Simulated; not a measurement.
Input and command of a calculation (plane waves; scalar-relativistic PAW potentials unless the input names others):

```yaml
crystal:
  lattice:
    - [4.2282617023, -1.5533031568, 0.0059838678]
    - [4.2282617023, 1.5533031568, 0.0059838678]
    - [-3.5061327971, 0.0, 6.2558294224]
  atoms:
    - { symbol: V, position: [0.1563251526, 0.1563251526, 0.6979743908] }
    - { symbol: V, position: [0.8436748474, 0.8436748474, 0.3020256092] }
    - { symbol: P, position: [0.8574476162, 0.8574476162, 0.9701355203] }
    - { symbol: P, position: [0.1425523838, 0.1425523838, 0.0298644797] }
    - { symbol: P, position: [0.6003254747, 0.6003254747, 0.4009733073] }
    - { symbol: P, position: [0.3996745253, 0.3996745253, 0.5990266927] }
basis:
  ecutwfc: 420
kpoints:
  mp_grid: { grid: [14, 14, 6], kspacing: 0.3 }
hamiltonian:
  xc: pbe
scf:
  occupations: { method: gaussian, width: 0.1 }
  max_iter: 100
output:
  forces: true
  eigenvalues: true
  stress: true
```

```bash
dft run input.yaml --threads 1 --pin off --max-ram 2560MiB --backend cpu --events-out ev --progress --plain --runs-dir out
```

Task: What is wrong with this input?

Result: The program refuses it, because of a mesh typed together with a spacing (kpoints.mp_grid.kspacing: not typed → 0.3). Without that key it is accepted.

Abridged log:
```
Error: invalid value for `kpoints.mp_grid.kspacing`: mutually exclusive with `grid` — set one or the other
```